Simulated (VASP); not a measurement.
Write the native input for VASP 6.6.1 that does the following.

| Item | Value |
| --- | --- |
| Task | single point |
| Functional | r2SCAN |
| Potentials or basis | VASP PAW PBE potentials, release 64 (Th, Si) |
| Cutoff | 520 eV |
| k mesh | 10 × 10 × 8 |
| Occupations | fermi-dirac, width 0.05 eV |
| Spin | no spin polarisation |
| Dipole correction | no |
| Further INCAR settings | ALGO = Normal; EDIFF = 1e-07; NBANDS = 17 |

ThSi2:

```
Th Si
1.0
     4.11202    0.00000    0.00000
    -2.05601    3.56111    0.00000
     0.00000    0.00000    4.18245
Th Si
1 2
Direct
  0.00000 0.00000 0.00000
  0.33333 0.66667 0.50000
  0.66667 0.33333 0.50000
```

The cell isn't the ideal one: cell and atoms relaxed from 1.0 times the given volume, LAPW in place of PAW files.

The input as run:

POSCAR

```
ThSi2
1.0
    4.1120199377      0.0000000000      0.0000000000
   -2.0560099688      3.5611137269      0.0000000000
    0.0000000000      0.0000000000      4.1824502621
Th Si
1 2
Direct
    0.0000000000      0.0000000000      0.0000000000
    0.3333333333      0.6666666667      0.5000000000
    0.6666666667      0.3333333333      0.5000000000
```

INCAR.step1

```
SYSTEM = ThSi2
PREC = Accurate ; ENCUT = 520
ISMEAR = -1 ; SIGMA = 0.05
LREAL = .False. ; LASPH = .True.
NELM = 100 ; NBANDS = 17
GGA = PE ; ALGO = Normal
EDIFF = 1E-4 ; LWAVE = .True.
LCHARG = .False.
```

INCAR.step2

```
SYSTEM = ThSi2
PREC = Accurate ; ENCUT = 520
EDIFF = 1E-7 ; ISMEAR = -1
SIGMA = 0.05 ; LREAL = .False.
LASPH = .True. ; NELM = 100
ALGO = Normal ; ISIF = 2
LWAVE = .False. ; LCHARG = .False.
METAGGA = R2SCAN ; LMIXTAU = .True.
NBANDS = 17 ; ISTART = 1
```

KPOINTS

```
regular mesh
0
Gamma
  10 10 8
  0 0 0
```

Potentials or basis: VASP PAW PBE potentials, release 64 (Th, Si).

The run is started by

```sh
$ cat potpaw_PBE.64/Th/POTCAR potpaw_PBE.64/Si/POTCAR > POTCAR
$ cp INCAR.step1 INCAR
$ mpirun -np 1 vasp_std > vasp.out
$ cp INCAR.step2 INCAR
$ mpirun -np 1 vasp_std > vasp.out
```

Results of the run:

| Item | Value |
| --- | --- |
| Pressure | -0.1 GPa |
| Band gap on the k mesh | none (metal or under the smearing width) |

Caveat: the PAW data sets were made with another functional, which shifts forces and pressure a little; spin-orbit coupling is left out, which moves the levels of the heavy elements.

It took 4.5 min on 1 thread of AMD EPYC 7R13 Processor (Zen 3), on a shared host, peak memory 0.22 GiB.
